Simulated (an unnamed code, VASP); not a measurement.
## CaSe in VASP and in the unnamed code

Contents of INCAR:

```
PREC     = Accurate       # precision mode
ENCUT    = 520            # plane-wave cutoff, eV
EDIFF    = 1E-6           # SCF threshold, eV
ISMEAR   = 0              # smearing method
SIGMA    = 0.02           # smearing width, eV
LREAL    = F              # projectors in reciprocal space
LASPH    = T              # aspherical terms in the spheres
NELM     = 100            # most SCF steps
ALGO     = Normal         # electronic algorithm
ISIF     = 2              # what is computed and relaxed
LWAVE    = F              # write WAVECAR
LCHARG   = T              # write CHGCAR
GGA      = PE             # functional
LELF     = T              # ELF
LVHAR    = T            
NBANDS   = 15             # bands
```

File KPOINTS:

```
regular mesh
0
Gamma
  6 6 6
```

Contents of POSCAR:

```
CaSe
1.0
    0.0000000000      3.3031350000      3.3031350000
    3.3691350000     -0.0660000000      3.3691350000
    3.3031350000      3.3031350000      0.0000000000
Ca Se
1 1
Direct
    0.0052486388     -0.0157459164      0.0052486388
    0.7447513612      0.7657459164      0.7447513612
```

Input for the unnamed code:

```yaml
crystal:
  lattice:
    - [0.0, 3.303135, 3.303135]
    - [3.369135, -0.066, 3.369135]
    - [3.303135, 3.303135, 0.0]
  atoms:
    - { symbol: Ca, position: [0.0052486388, -0.0157459164, 0.0052486388] }
    - { symbol: Se, position: [0.7447513612, 0.7657459164, 0.7447513612] }
basis:
  ecutwfc: 420
kpoints:
  mp_grid: { grid: [6, 6, 6] }
hamiltonian:
  xc: pbe
scf:
  occupations: { method: gaussian, width: 0.02 }
output:
  forces: true
  stress: true
  eigenvalues: true
```

Alike in both runs: task single point; functional PBE; k mesh 6 × 6 × 6; occupations gaussian, width 0.02 eV; no spin polarisation.

|  | VASP | unnamed code |
| --- | --- | --- |
| version | VASP 6.6.1 | unnamed code |
| potentials or method | VASP PAW PBE potentials, release 64 (Ca_sv, Se) | scalar-relativistic, plane waves, PAW |
| plane-wave cutoff (eV) | 520 | 420 |
| valence electrons in the cell | 16 | 26 |

```tsv
	VASP	unnamed code	unnamed code less VASP
gap on the k mesh at the Fermi level (eV)	3.02	3.02	0.000
least direct gap on the mesh (eV)	3.05	3.05	0.000
pressure (GPa)	-0.7	-0.8	-0.09
largest component of the traceless stress (GPa)	0.93	0.91	-0.018
rms of the force components (eV/Å)	0.249	0.245	-0.0040
```

Atom by atom the forces differ by 0.004 eV/Å (rms over components). The functional is the same, so the differences come from potentials, cutoffs and numerics. The two sets of potentials don't hold the same shells in valence.

A k mesh can miss the band edges.

Cost of the runs:

- unnamed code: 6.7 s of wall time on 1 thread (processor not recorded), started by `dft run input.yaml --threads 1 --pin off --max-ram 1331MiB --backend cpu --events-out ev --progress --plain --runs-dir out`.

Each run was timed once on a host shared with other jobs, which can slow it. A time includes anything else that the run computed. The unnamed code was a development build.
